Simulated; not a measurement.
A 4-atom cell of InGaAs₂ (P-4m2) from a materials database was relaxed with 5 functionals in a PAW code, cell and atoms free, the symmetry of the start kept (meshes: PBE 6×6×4, r2SCAN 6×6×4, PBEsol 6×6×4, LDA 6×6×4, HSE06 4×4×4). Spin-unpolarised throughout; all numbers are computed.

The HSE06 result:
```cif
data_structure
_symmetry_space_group_name_H-M 'P-4m2'
_symmetry_Int_Tables_number 115
_cell_length_a 4.1811
_cell_length_b 4.1811
_cell_length_c 5.8655
_cell_angle_alpha 90.000
_cell_angle_beta 90.000
_cell_angle_gamma 90.000
_cell_volume 102.54
loop_
_atom_site_label
_atom_site_type_symbol
_atom_site_symmetry_multiplicity
_atom_site_Wyckoff_symbol
_atom_site_fract_x
_atom_site_fract_y
_atom_site_fract_z
_atom_site_occupancy
In1 In 1 d 0.00000 0.00000 0.50000 1
Ga1 Ga 1 b 0.50000 0.50000 0.00000 1
As1 As 2 g 0.50000 0.00000 0.76943 1
```

Space group P-4m2 (No. 115), tetragonal; a = 4.181 Å, c = 5.866 Å in the conventional setting, 25.63 Å³ an atom. In is surrounded by 4 As at 2.62 Å; Ga is surrounded by 4 As at 2.49 Å; As is surrounded by 2 Ga at 2.49 Å and 2 In at 2.62 Å.

Question: What lattice does PBEsol give?

Answer: a = 4.150 Å, c = 5.894 Å; the volume differs by -1.0 % from HSE06's. Around In lie 4 As at 2.61 Å; around Ga lie 4 As at 2.48 Å; around As lie 2 Ga at 2.48 Å and 2 In at 2.61 Å.

Question: How does the cell change with LDA?

Answer: a = 4.108 Å, c = 5.834 Å; the volume differs by -4.0 % from HSE06's. In has 4 As at 2.59 Å; Ga has 4 As at 2.45 Å; As has 2 Ga at 2.45 Å and 2 In at 2.59 Å.

Question: Held at the r2SCAN cell, what mean stress do LDA and PBE find, and does its sign point to their own minimum?

Answer: Yes. LDA -2.24 GPa, and its relaxed volume is -3.6 % from r2SCAN's; PBE +2.41 GPa, and its relaxed volume is +4.2 % from r2SCAN's. Compression counts positive, so a positive stress asks for a larger cell.

Wall-clock times with 4 atoms in the input: LDA single point, 6.3 s; PBE band structure, 12 s; PBE relaxation, 18 s; PBEsol relaxation, 25 s; LDA relaxation, 28 s; r2SCAN relaxation, 53 s; HSE06 relaxation, 2.9 min. They ran on 2 threads of Arm Neoverse V1. Launch command: `dft run input.yaml --threads 2 --pin off --max-ram 2211MiB --backend cpu --events-out ev --progress --plain --runs-dir out`. Each time covers all that its run computed. The hosts were shared, so the times are rough. The program was a development build.
